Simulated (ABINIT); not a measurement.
Crystal: TiPbO3.

```xyz
5
Lattice="3.9690 0.0000 0.0000 0.0000 3.9690 0.0000 0.0000 0.0000 3.9690" Properties=species:S:1:pos:R:3 pbc="T T T"
Pb    0.0000    0.0000    0.0000
Ti    1.9845    1.9845    1.9845
O     0.0000    1.9845    1.9845
O     1.9845    1.9845    0.0000
O     1.9845    0.0000    1.9845
```

Measurements of this composition are mostly on another form, of space group No. 99.

- Program: ABINIT 10.8.3 (patched build)
- Task: single point
- Functional: PBE
- Potentials or basis: JTH PAW PBE v2.0
- Cutoff: 626 eV
- k mesh: 7 × 7 × 7
- Occupations: fermi-dirac, width 0.05 eV
- Spin: no spin polarisation

On this cell: pressure -0.3 GPa; largest force zero by symmetry; band gap on the k mesh 1.85 eV, indirect (least direct gap 1.85 eV).

The same run follows on a disturbed copy (atoms moved at random, drawn with an rms of 0.05 Å):

```
CELL_PARAMETERS angstrom
3.96905 0.00000 0.00000
0.00000 3.96905 0.00000
0.00000 0.00000 3.96905
ATOMIC_POSITIONS crystal
Pb 0.00748 0.99342 0.99525
Ti 0.50395 0.50385 0.51467
O 0.99577 0.50593 0.50395
O 0.50259 0.49524 0.98980
O 0.50440 0.99824 0.50542
```

Problem. What does the disturbed cell give?

Solution. The energy moves by +3.7 meV/atom; pressure 0.6 GPa; largest force 0.444 eV/Å; band gap on the k mesh 1.89 eV, indirect (least direct gap 1.90 eV).

Forces on the atoms (eV/Å):
```
Pb  -0.034  0.053  0.088
Ti   0.102 -0.051 -0.059
O    0.247 -0.074 -0.215
O   -0.146  0.047  0.417
O   -0.169  0.025 -0.232
```

Stress tensor (GPa, compression positive):
```
 0.34 -0.05 -0.10
-0.05  0.30  0.06
-0.10  0.06  1.29
```

Caveats: spin-orbit coupling is left out, which as a rule narrows the gap of such compounds by several tenths of an eV; an odd mesh through Γ misses points on the zone boundary, where band edges often lie; the atomic spheres overlap (some runs).

Of two timed runs behind this (PBE single point; inputs of 5 atoms), the shorter needed 91 s of wall time and the longer 13 min, on one thread of Arm Neoverse V2. Launch command: `abinit run.abi > log 2>&1`. The hosts were shared, so the times are rough.
